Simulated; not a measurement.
A plane-wave DFT run (scalar-relativistic PAW potentials unless the input names others): input and command.

```yaml
crystal:
  lattice:
    - [2.8902925736, 0.0, 0.0]
    - [-1.4451462868, 2.5030667931, 0.0]
    - [0.0, 0.0, 4.8647156948]
  atoms:
    - { symbol: Au, position: [0.3333333333, 0.6666666667, 0.75] }
    - { symbol: Au, position: [0.6666666667, 0.3333333333, 0.25] }
basis:
  ecutwfc: 500
kpoints:
  Mp_grid: { grid: [24, 24, 14] }
hamiltonian:
  xc: r2scan
scf:
  occupations: { method: gaussian, width: 0.15 }
  max_iter: 100
output:
  forces: true
  eigenvalues: true
  stress: true
```

```bash
dft run input.yaml --threads 1 --pin off --max-ram 2560MiB --backend cpu --events-out ev --progress --plain --runs-dir out
```

What will the program do with this input?

The program refuses it, because of a misspelt key (the key kpoints.mp_grid typed as Mp_grid). With the key spelt rightly it is accepted.

Abridged log:
```
Error: YAML parse error: error: line 12 column 3: unknown field `Mp_grid`, expected one of mp_grid, list, band_path, initial_grid, further_shifts
  --> <input>:12:3
   |
10 |   ecutwfc: 500
11 | kpoints:
12 |   Mp_grid: { grid: [24, 24, 14] }
   |   ^ unknown field `Mp_grid`, expected one of mp_grid, list, band_path, initial_grid, further_shifts
13 | hamiltonian:
14 |   xc: r2scan
   |
```